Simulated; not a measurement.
## Mg: the effect of target pressure

Crystal: Mg.

```xyz
2
Lattice="3.2093 0.0000 0.0000 -1.6046 2.7793 0.0000 0.0000 0.0000 5.2103" Properties=species:S:1:pos:R:3 pbc="T T T"
Mg    1.6047    0.9264    3.9077
Mg    0.0000    1.8529    1.3026
```

Alike in all runs:

* Program: an electronic-structure code
* Task: relaxation of cell and atoms
* Functional: r2SCAN
* Potentials or basis: built-in PAW
* Cutoff: 500 eV (not typed: the program's choice for these potentials)
* k mesh: 10 × 10 × 5
* Occupations: fermi-dirac, width 0.05 eV
* Spin: no spin polarisation

Each run relaxes the cell or the atoms first.

```csv
target pressure,relaxed volume (Å³/atom)
0 GPa,22.63
2 GPa,?
5 GPa,20.38
10 GPa,18.89
20 GPa,16.90
30 GPa,15.56
```

Q: What does the run with target pressure 2 GPa give?

A: Relaxed volume 21.61 Å³/atom.

Worked out: In Murnaghan's law V^(-B') rises as a straight line in P. The other rows fit best with B' = 3.3, V0 = 22.62 Å³/atom and B0 = 41 GPa, which gives 21.61 Å³/atom at 2 GPa, against the run's 21.61.

Caveats: the plane-wave basis is chosen anew once the cell has moved, so the energies of steps on either side of that aren't comparable; the PAW data sets come from PBE, with cores solved anew for the run's functional, which leaves a small shift of forces and pressure; the volume moved by over 15 % (some runs).

Runs at the PBE level aren't shown here.

Run times: 6 timed runs behind this (r2SCAN cell relaxation; inputs of 2 atoms) took 7.4 to 11 s of wall time each (median 9.6 s), on 2 threads of Arm Neoverse V2. Launch command: `dft run input.yaml --threads 2 --pin off --max-ram 5632MiB --backend cpu --events-out ev --progress --plain --runs-dir out`. The hosts were shared, so the times are rough. The program was a development build.
